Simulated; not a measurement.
Space group Pm-3m (No. 221). a = 3.515 Å, b = 3.515 Å, c = 3.515 Å, α = 90.00°, β = 90.00°, γ = 90.00°
```csv
atom,site,symmetry,x,y,z
Li,1b,m-3m,0.5000,0.5000,0.5000
Pb,1a,m-3m,0.0000,0.0000,0.0000
```

Equation of state of this LiPb structure (not necessarily the ground state), with shape and atoms relaxed at each volume where symmetry leaves them free. It has no gap at any of these volumes. Computed with DFT PBEsol, scalar-relativistic, plane waves, PAW.

Plane waves to 420 eV, a k mesh through Γ of 12×12×12 on the computed 2-atom cell and Gaussian smearing (0.10 eV); no spin polarisation.

```csv
V (Å³/atom),E − E(largest V) (meV/atom),P (GPa)
20.405,1.96,2.59
21.056,-5.67,1.20
21.707,-8.01,0.01
22.359,-5.89,-0.99
23.010,0.00,-1.85
```

Task: Fit a third-order Birch–Murnaghan equation to E(V).

Result: V0 = 21.71 Å³/atom, B0 = 37 GPa, B0' = 4.6.

Spin-orbit coupling is left out, which matters for the bands of heavy elements.

Wall times with 2 atoms in the input, where recorded: PBEsol fixed-volume relaxation (4 runs), 20 to 22 s each on one thread of Arm Neoverse N1; PBEsol cell relaxation, 29 s on one thread of Arm Neoverse V1. This isn't a like-for-like benchmark. The hosts were shared, and the program was a development build.
